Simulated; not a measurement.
A run of the program is set up as follows.

File input.yaml:

```yaml
crystal:
  lattice:
    - [0.0, 3.08, 3.08]
    - [3.08, 0.0, 3.08]
    - [3.08, 3.08, 0.0]
  atoms:
    - { symbol: Te, position_ang: [3.08, 3.08, 3.08] }
    - { symbol: In, position_ang: [0.0, 0.0, 0.0] }
hamiltonian:
  xc: pbe0
  pseudopotentials: { kind: paw, level: accurate }
  dispersion: d4
kpoints:
  mp_grid: { grid: [4, 4, 4] }
scf:
  occupations: { method: gaussian, width: 0.02 }
  n_extra_bands: 6
output:
  forces: true
  stress: true
  eigenvalues: true
  dos: { projected: false, de: 0.05 }
  write_density: true
  write_potential: true
  elf: true
  volumetric_format: npy
```

Potentials or basis: built-in PAW earlier set.

Launch:

```sh
$ dft run input.yaml --threads 1 --pin off --max-ram 2560MiB --backend cpu --events-out ev --progress --plain --runs-dir out
```

Estimate the band gap on the k mesh.

none (metal or under the smearing width).

Estimate the pressure.

-1.4 GPa.

What does it give for the density of states at the Fermi level?

0.72 states/eV per cell.

States per cell in windows of 0.5 eV (zero at the Fermi level; states under -8 eV left out):
```
from (eV)  total
     -8.0   0.00
     -7.5   0.09
     -7.0   0.58
     -6.5   0.81
     -6.0   0.32
     -5.5   0.11
     -5.0   0.06
     -4.5   0.46
     -4.0   0.75
     -3.5   0.62
     -3.0   0.68
     -2.5   0.76
     -2.0   0.82
     -1.5   0.11
     -1.0   0.14
     -0.5   0.30
      0.0   0.42
      0.5   0.43
      1.0   0.34
      1.5   0.19
      2.0   0.02
      2.5   0.00
      3.0   0.00
      3.5   0.13
      4.0   0.80
      4.5   1.56
      5.0   0.88
      5.5   0.64
      6.0   0.53
      6.5   1.00
      7.0   0.40
      7.5   0.52
```

Caveat: the k mesh is coarse (spacing up to 0.44 Å⁻¹), so the values aren't converged, least of all with exact exchange; pairwise dispersion overbinds metals, which lowers pressure and volume; the PAW data sets come from PBE, with cores solved anew for the run's functional, which leaves a small shift of forces and pressure; the thresholds are loose for stress. Spin-orbit coupling is left out, which matters for the levels of Te.

Run time: the run behind this (2 atoms in its input) took 78 s of wall time on one thread of Arm Neoverse V1, with a peak memory of 1.7 GiB. The host was shared, and the program was a development build.
